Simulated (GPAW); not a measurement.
Here is a GPAW 26.7.0 calculation.

File run.py:

```python
from ase import Atoms
from ase.dft.bandgap import bandgap
from ase.io import write
from ase.units import GPa
from gpaw import GPAW, PW

atoms = Atoms(['Nb', 'Nb', 'Nb', 'Nb', 'Al', 'Al', 'C', 'C'],
              cell=[[3.1225695162, 0.0, 0.0],
                    [-1.5612847581, 2.7042245261, 0.0],
                    [0.0, 0.0, 13.93806553]],
              scaled_positions=[[0.3333333333, 0.6666666667, 0.4102514],
                                [0.6666666667, 0.3333333333, 0.9102514],
                                [0.6666666667, 0.3333333333, 0.5897486],
                                [0.3333333333, 0.6666666667, 0.0897486],
                                [0.6666666667, 0.3333333333, 0.25],
                                [0.3333333333, 0.6666666667, 0.75],
                                [0.0, 0.0, 0.5],
                                [0.0, 0.0, 0.0]],
              pbc=True)

calc = GPAW(mode=PW(800),
            xc='LDA',
            kpts={'size': (7, 7, 2), 'gamma': True},
            occupations={'name': 'fermi-dirac', 'width': 0.05},
            nbands=60,
            convergence={'density': 1e-05, 'energy': 1e-05},
            maxiter=150,
            txt='gpaw.txt')
atoms.calc = calc
energy = atoms.get_potential_energy()
forces = atoms.get_forces()
stress = atoms.get_stress()
calc.write('gs.gpw')
write('result.traj', atoms)
print(f'Energy: {energy:.6f} eV')
print('Forces (eV/A):')
print(forces.round(4))
print('Stress (GPa):', (stress / GPa).round(3))
print('Fermi level:', round(calc.get_fermi_level(), 4), 'eV')
print(f'Gap: {bandgap(calc)[0]:.4f} eV, direct: {bandgap(calc, direct=True)[0]:.4f} eV')

path = atoms.cell.bandpath('GMKGALHA,LM,KH', npoints=100, eps=1e-4)
bs_calc = calc.fixed_density(kpts=path, symmetry='off', nbands=87,
                             convergence={'bands': 'CBM+6.0', 'eigenstates': 1e-6}, txt='bands.txt')
bs = bs_calc.band_structure()
bs.write('bs.json')
print(f'Gap on the path: {bandgap(bs_calc)[0]:.4f} eV')
```

Potentials or basis: the program's PAW data sets (release 1.2.1) made for this functional, pw.

Command:

```sh
$ OMP_NUM_THREADS=1 python run.py
```

**Question.** Estimate the band gap along the path.

**Answer.** None (metal or under the smearing width).

**Question.** Estimate the pressure.

**Answer.** -10.6 GPa.

**Question.** What does it give for the largest force?

**Answer.** 0.643 eV/Å.

Forces on the atoms (eV/Å):
```
Nb   0.000  0.000  0.643
Nb   0.000  0.000  0.643
Nb   0.000  0.000 -0.643
Nb   0.000  0.000 -0.643
Al   0.000  0.000  0.000
Al   0.000  0.000  0.000
C    0.000  0.000  0.000
C    0.000  0.000  0.000
```

Time and hardware: the LDA band structure behind this (8 atoms in its input) took 11 min of wall time on one thread of Arm Neoverse V2. The host was shared, so the time is rough.
